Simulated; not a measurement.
## CuO (Tenorite) under changes of volume

One of the cells (10.135 Å³/atom); the others are scaled copies at fixed shape and fractional positions:

```
CELL_PARAMETERS angstrom
2.34185 -1.71130 0.00000
2.34185 1.71130 0.00000
-0.85003 0.00000 5.05787
ATOMIC_POSITIONS crystal
Cu 0.50000 0.00000 0.50000
Cu 0.00000 0.50000 0.00000
O 0.41840 0.58160 0.75000
O 0.58160 0.41840 0.25000
```

* Program: an electronic-structure code
* Functional: PBE
* Potentials or basis: built-in PAW polarizable
* Cutoff: 420 eV (not typed: the program's choice for these potentials)
* k mesh: 10 × 10 × 5
* Occupations: fermi-dirac, width 0.05 eV
* Spin: no spin polarisation

| volume (Å³/atom) | energy over the lowest point (meV/atom) | pressure (GPa) | largest force (eV/Å) |
| --- | --- | --- | --- |
| 9.527 | 51.20 | 19.1 | 0.048 |
| 9.730 | 30.24 | 14.1 | 0.126 |
| 9.932 | ? | ? | ? |
| 10.135 | 5.57 | 5.7 | 0.261 |
| 10.338 | 0.65 | 2.2 | 0.321 |
| 10.540 | 0.00 | -1.0 | 0.376 |
| 10.743 | 3.17 | -3.9 | 0.426 |

Task: What does the run at 9.932 Å³/atom give?

Result: Energy over the lowest point 15.24 meV/atom; pressure 9.7 GPa; largest force 0.196 eV/Å.

Worked out: A Birch-Murnaghan fit of order 3 (a polynomial in V^(-2/3)) to the other rows has its minimum at 10.47 Å³/atom with B0 = V·E''(V) = 162 GPa and B' = 4.6 at fixed shape and positions, which overstates the stiffness. It gives 15.28 meV/atom at 9.932 Å³/atom, against the run's 15.24, and -dE/dV = 9.7 GPa, against 9.7.

Energies are extrapolated to zero smearing.

Caveats: the run has no spin polarisation.

Run times: 7 timed runs behind this (PBE single point; inputs of 4 atoms) needed 3.8 to 5.6 s of wall time each (median 4.7 s), on 2 threads of Intel Xeon Platinum 8259CL (Skylake/Cascade Lake). Launch command: `dft run input.yaml --threads 2 --pin off --max-ram 5120MiB --backend cpu --events-out ev --progress --plain --runs-dir out`. The hosts were shared, so the times are rough. The program was a development build.
